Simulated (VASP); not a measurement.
Crystal: InGaAs2.

```xyz
4
Lattice="2.1144 1.2208 6.9005 -2.1144 1.2208 6.9005 0.0000 -2.4415 6.9005" Properties=species:S:1:pos:R:3 pbc="T T T"
In    0.0000    0.0000   12.9355
As    0.0000    0.0000   10.2598
As    0.0000    0.0000    0.0983
Ga    0.0000    0.0000    2.5833
```

The cell comes from a database or a generator and needn't be the stable form of this composition.

* Program: VASP 6.6.1
* Task: single point
* Functional: PBEsol
* Potentials or basis: VASP PAW PBE potentials, release 64 (In_d, As, Ga_d)
* Cutoff: 520 eV
* k mesh: 7 × 7 × 7
* Occupations: fermi-dirac, width 0.05 eV
* Spin: no spin polarisation

On this cell: pressure -2.6 GPa; largest force 0.035 eV/Å; band gap on the k mesh none (metal or under the smearing width).

The same run follows on a disturbed copy (atoms moved at random, drawn with an rms of 0.05 Å):

```
CELL_PARAMETERS angstrom
2.11442 1.22076 6.90051
-2.11442 1.22076 6.90051
0.00000 -2.44152 6.90051
ATOMIC_POSITIONS crystal
In 0.62281 0.61824 0.62774
As 0.50341 0.50115 0.48795
As 0.00526 0.99997 0.00667
Ga 0.11663 0.12416 0.13350
```

Task: What does the disturbed cell give?

Result: The energy (extrapolated to zero smearing) moves by +8.9 meV/atom; pressure -2.4 GPa; largest force 0.698 eV/Å; band gap on the k mesh none (metal or under the smearing width).

Forces on the atoms (eV/Å):
```
In   0.015  0.061  0.486
As  -0.128 -0.362 -0.583
As  -0.025 -0.049  0.112
Ga   0.138  0.351 -0.014
```

Stress tensor (GPa, compression positive):
```
-2.59  0.10 -0.08
 0.10 -3.10 -0.24
-0.08 -0.24 -1.66
```

Caveats: the PAW data sets were made with another functional, which shifts forces and pressure a little.

Of two timed runs behind this (PBEsol single point; inputs of 4 atoms), the shorter took 2.8 min of wall time and the longer 8.9 min, on one MPI rank of Intel Xeon 6975P-C (Granite Rapids). Launch command: `mpirun -np 1 vasp_std > vasp.out`. The hosts were shared with other jobs.
